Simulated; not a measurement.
# Ruthenium, hcp under PBEsol: structure, energy and stiffness

The plan for ruthenium in the hcp structure: relax it, solve it on a dense k-mesh, switch on spin-orbit coupling, then scale the cell to 7 volumes from 88 to 112 % of the relaxed one and try a fit of the equation of state. The k-meshes are 13×13×8 for the relaxation; 22×22×12 for the dense run; 13×13×8 for spin-orbit coupling; 22×22×12 for the volumes. It starts from a deposited cell (COD).

Computed with an electronic-structure code (DFT PBEsol, plane waves (420 eV) with PAW, scalar-relativistic; PAW files made under PBE, frozen cores solved again for the functional, unless a step says otherwise).

## Step 1: Starting point

The structure is hexagonal, space group P6_3/mmc (No. 194). The conventional cell has a = 2.704 Å, b = 2.704 Å, c = 4.282 Å, α = 90.00°, β = 90.00°, γ = 120.00°. Around Ru (site symmetry -6m2) lie 12 Ru at 2.65 to 2.70 Å.

Coordinates:

```
Ru
1.0
     2.70389    0.00000    0.00000
    -1.35194    2.34164    0.00000
     0.00000    0.00000    4.28168
Ru
2
Direct
  0.33333 0.66667 0.25000
  0.66667 0.33333 0.75000
```

## Step 2: Relaxing cell and atoms

File input.yaml:

```yaml
crystal:
  lattice:
    - [2.7038898633, 0.0, 0.0]
    - [-1.3519449316, 2.3416373106, 0.0]
    - [0.0, 0.0, 4.28168]
  atoms:
    - { symbol: Ru, position: [0.3333333333, 0.6666666667, 0.25] }
    - { symbol: Ru, position: [0.6666666667, 0.3333333333, 0.75] }
hamiltonian:
  xc: pbesol
  pseudopotentials:
    kind: paw
    paw:
      Ru: "pseudopotentials/Ru.paw"
basis:
  ecutwfc: 420
  fft_grid_basis: typed
kpoints:
  mp_grid: { grid: [13, 13, 8], shift: [0, 0, 0] }
magnetization:
  spin_polarized: false
scf:
  occupations: { method: fermi_dirac, width: 0.1 }
relax:
  max_steps: 60
  f_tol: 0.01
  cell: {}
```

Further steps of the session: The energy on a finer k-mesh; With spin-orbit coupling; Equation of state: 88 %; Equation of state: 92 %; Equation of state: 96 %; Equation of state: 100 %; Equation of state: 104 %; Equation of state: 108 %; Equation of state: 112 %.

**Question.** What will these runs give? Wanted: space group; conventional cell; volume; shortest distance; gap on the mesh; V₀, B₀, B₀′.

**Answer**, as computed:

| quantity | value |
| --- | --- |
| space group (spins left aside) | P6_3/mmc (No. 194) |
| conventional cell | a = 2.693 Å, c = 4.243 Å (c/a = 1.576) |
| volume | 13.328 Å³/atom |
| shortest distance | 2.630 Å |
| against the deposited volume | -1.7 % (13.555 Å³/atom) |
| gap on the mesh | none (levels filled in part) |
| V₀, B₀, B₀′ | 13.318 Å³/atom, 347 GPa, 4.8 |

**Reading.** The volume comes out 1.7 % smaller than measured. Part of the miss is zero-point motion and any thermal expansion in the deposited cell. No gap shows: it is a metal or semimetal at this level. Totals with and without spin-orbit coupling (-1.5 eV/atom apart) can't be read as binding, since the two-component data shift the zero of energy. B₀ comes out at 347 GPa, among the stiffest elements; letting shape and positions relax at each volume could only lower it.

Time and hardware: 10 timed runs behind this (inputs of 2 atoms) took 1.2 to 2 s of wall time each (median 1.3 s), on 4 threads (processor not recorded). For example: PBEsol equation of state (7 runs), 1.2 to 1.4 s each; PBEsol relaxation, 1.9 s. Each time covers all that its run computed. The program was a development build.
